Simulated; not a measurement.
Mn3SnN: the effect of fixed moment

Mn3SnN:

```
Sn Mn N
1.0
     4.06000    0.00000    0.00000
     0.00000    4.06000    0.00000
     0.00000    0.00000    4.06000
Sn Mn N
1 3 1
Cartesian
  0.0000 0.0000 0.0000
  2.0300 2.0300 0.0000
  2.0300 0.0000 2.0300
  0.0000 2.0300 2.0300
  2.0300 2.0300 2.0300
```

Alike in all runs:

- Program: an electronic-structure code
- Task: single point
- Functional: PBE
- Potentials or basis: built-in PAW
- Cutoff: 420 eV (not typed: the program's choice for these potentials)
- k mesh: 6 × 6 × 6
- Occupations: fermi-dirac, width 0.05 eV

```csv
fixed moment,spin,starting moments,energy over the lowest run (meV/atom),pressure (GPa)
0,"collinear spin, program default start",-,144.5,-25.5
3,"collinear spin, ferromagnetic start","[0.0, 1.0, 1.0, 1.0, 0.0] μB",56.3,-23.2
6,"collinear spin, ferromagnetic start","[0.0, 2.0, 2.0, 2.0, 0.0] μB",21.2,-15.4
9,"collinear spin, ferromagnetic start","[0.0, 3.0, 3.0, 3.0, 0.0] μB",0.0,-2.3
12,"collinear spin, ferromagnetic start","[0.0, 4.0, 4.0, 4.0, 0.0] μB",236.4,16.0
15,"collinear spin, ferromagnetic start","[0.0, 5.0, 5.0, 5.0, 0.0] μB",1023.6,40.3
18,"collinear spin, ferromagnetic start","[0.0, 6.0, 6.0, 6.0, 0.0] μB",2646.1,69.0
24,"collinear spin, ferromagnetic start","[0.0, 8.0, 8.0, 8.0, 0.0] μB",?,?
```

Question: What does the run with fixed moment 24 give?

Answer: Energy over the lowest run 8129.3 meV/atom; pressure 139.0 GPa.

Worked out: A parabola through the other rows of the energy over the lowest run, of slope 638 meV/atom per unit of fixed moment there, extrapolates to 5608.8 meV/atom, against the run's 8129.3. A parabola through the other rows of the pressure, of slope 14.2 GPa per unit of fixed moment there, extrapolates to 143.6 GPa, against the run's 139.0.

Caveats: the total moment is fixed, so each spin has its own Fermi level; the thresholds are loose for stress; the pressure on the cell as given is tens of GPa (some runs).

Time and hardware: 8 timed runs behind this (PBE single point; inputs of 5 atoms) took 2.2 to 8.3 s of wall time each (median 5.2 s), on 2 threads of Arm Neoverse V1. Launch command: `dft run input.yaml --threads 2 --pin off --max-ram 5632MiB --backend cpu --events-out ev --progress --plain --runs-dir out`. The hosts were shared with other jobs. The program was a development build.
